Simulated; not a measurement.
Here is a calculation.

File input.yaml:

```yaml
crystal:
  lattice:
    - [-1.637398, 1.637398, 4.388233]
    - [1.637398, -1.637398, 4.388233]
    - [1.637398, 1.637398, -4.388233]
  atoms:
    - { symbol: Pd, position: [0.343135, 0.343135, 0.0] }
    - { symbol: Pd, position: [0.656865, 0.656865, 0.0] }
    - { symbol: Ti, position: [0.0, 0.0, 0.0] }
hamiltonian:
  xc: pbesol
  pseudopotentials: { kind: paw_fr }
magnetization:
  noncollinear: true
  spin_orbit: true
kpoints:
  mp_grid: { grid: [11, 11, 11] }
  band_path:
    path:
      - [[0.0, 0.0, 0.0], [0.0, 0.0, 0.5], [-0.0696144117, 0.0696144117, 0.5], [-0.2848072059, 0.2848072059, 0.2848072059], [0.0, 0.0, 0.0], [0.5, 0.5, -0.5], [0.2848072059, 0.7151927941, -0.2848072059], [0.0, 0.5, 0.0], [0.25, 0.25, 0.25], [0.5, 0.5, -0.0696144117], [0.5, 0.5, -0.5]]
      - [[0.0, 0.0, 0.5], [0.25, 0.25, 0.25]]
    npoints: 14
scf:
  occupations: { method: fermi_dirac, width: 0.05 }
  n_extra_bands: 7
output:
  forces: true
  stress: true
  eigenvalues: true
  fatbands: false
```

Potentials or basis: built-in PAW.

Launch:

```console
$ dft run input.yaml --threads 2 --pin off --max-ram 5632MiB --backend cpu --events-out ev --progress --plain --runs-dir out
```

Q: What does it give for the largest force?

A: 0.071 eV/Å.

Q: Predict the band gap on the k mesh.

A: None (metal or under the smearing width).

Q: Estimate the pressure.

A: -8.3 GPa.

Levels at the corners of the path, in eV from the Fermi level:
| point | band 44 | band 45 | band 46 | band 47 | band 48 | band 49 | band 50 | band 51 | band 52 | band 53 |
| --- | --- | --- | --- | --- | --- | --- | --- | --- | --- | --- |
| Γ | -2.26 | -1.43 | -1.43 | -0.50 | -0.50 | 0.88 | 0.88 | 0.91 | 0.91 | 0.94 |
| X | -1.17 | -0.96 | -0.96 | -0.93 | -0.93 | 0.43 | 0.43 | 1.53 | 1.53 | 1.59 |
| Y | -1.37 | -1.00 | -1.00 | -0.89 | -0.89 | 0.71 | 0.71 | 1.53 | 1.53 | 1.61 |
| S | -1.23 | -0.82 | -0.82 | -0.67 | -0.67 | 0.07 | 0.07 | 1.08 | 1.08 | 1.55 |
| Γ | -2.26 | -1.43 | -1.43 | -0.50 | -0.50 | 0.88 | 0.88 | 0.91 | 0.91 | 0.94 |
| Z | -1.87 | -1.66 | -1.66 | -0.70 | -0.70 | 0.53 | 0.53 | 1.74 | 1.74 | 1.81 |
| S1 | -1.23 | -0.82 | -0.82 | -0.67 | -0.67 | 0.07 | 0.07 | 1.08 | 1.08 | 1.55 |
| N | -1.22 | -0.98 | -0.98 | 0.05 | 0.05 | 0.72 | 0.72 | 1.30 | 1.30 | 1.42 |
| P | -1.24 | -0.91 | -0.91 | -0.58 | -0.58 | -0.57 | -0.57 | 1.60 | 1.60 | 2.29 |
| Y1 | -1.37 | -1.00 | -1.00 | -0.89 | -0.89 | 0.71 | 0.71 | 1.53 | 1.53 | 1.61 |
| Z | -1.87 | -1.66 | -1.66 | -0.70 | -0.70 | 0.53 | 0.53 | 1.74 | 1.74 | 1.81 |
| X | -1.17 | -0.96 | -0.96 | -0.93 | -0.93 | 0.43 | 0.43 | 1.53 | 1.53 | 1.59 |
| P | -1.24 | -0.91 | -0.91 | -0.58 | -0.58 | -0.57 | -0.57 | 1.60 | 1.60 | 2.29 |

Caveat: the PAW data sets come from PBE, with cores solved anew for the run's functional, which leaves a small shift of forces and pressure.

Timing: the PBEsol band structure with spin-orbit coupling behind this (3 atoms in its input) took 63 s of wall time on 2 threads of AMD EPYC 7R43 (Zen 3), with a peak memory of 0.88 GiB. The host was shared, so the time is rough. The program was a development build.
